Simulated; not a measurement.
TiOs: one input, then a changed one

The cell is the one relaxed in the Materials Project (mp-291), not relaxed further here; entries there can be hypothetical.

First run: DFT, PBE, all-electron LAPW, scalar-relativistic.

Command: `dft run input.yaml --threads 1 --pin off --max-ram 2048MiB --backend cpu --events-out ev --progress --plain --runs-dir out` The run took about 18 s on 1 thread of a shared machine.

```yaml
crystal:
  lattice:
    - [3.08463336, 0.0, 0.0]
    - [0.0, 3.08463336, 0.0]
    - [0.0, 0.0, 3.08463336]
  atoms:
    - { symbol: Ti, position: [0.5, 0.5, 0.5] }
    - { symbol: Os, position: [0.0, 0.0, 0.0] }
kpoints:
  mp_grid: { grid: [12, 12, 12] }
  band_path:
    path:
      - [0.0, 0.0, 0.0]
      - [0.0, 0.5, 0.0]
      - [0.5, 0.5, 0.0]
      - [0.0, 0.0, 0.0]
      - [0.5, 0.5, 0.5]
      - [0.0, 0.5, 0.0]
      - [0.5, 0.5, 0.5]
      - [0.5, 0.5, 0.0]
    npoints: 5
scf:
  occupations: { method: fermi_dirac, width: 0.08 }
hamiltonian:
  xc: pbe
  pseudopotentials: { kind: all_electron, lapw: { basis_error: 0.0005 } }
output:
  forces: true
  stress: true
  eigenvalues: true
```

Result: converged; pressure 2.37 GPa; no gap on the k mesh; 10 SCF iterations.

Spin–orbit coupling is left out, though it moves levels of the heavy atoms by tenths of an eV or more.

The input is then changed:

```diff
@@ -23,6 +23,7 @@
   occupations: { method: fermi_dirac, width: 0.08 }
 hamiltonian:
-  xc: pbe
+  xc: pbesol
   pseudopotentials: { kind: all_electron, lapw: { basis_error: 0.0005 } }
+  hubbard: { sites: [{ species: Ti, l: d, u_eff: 1.0 }], double_counting: fll }
 output:
   forces: true
```

Problem. What does the second run give?

Solution. It converged; pressure -4.54 GPa; no gap on the k mesh; 10 SCF iterations.
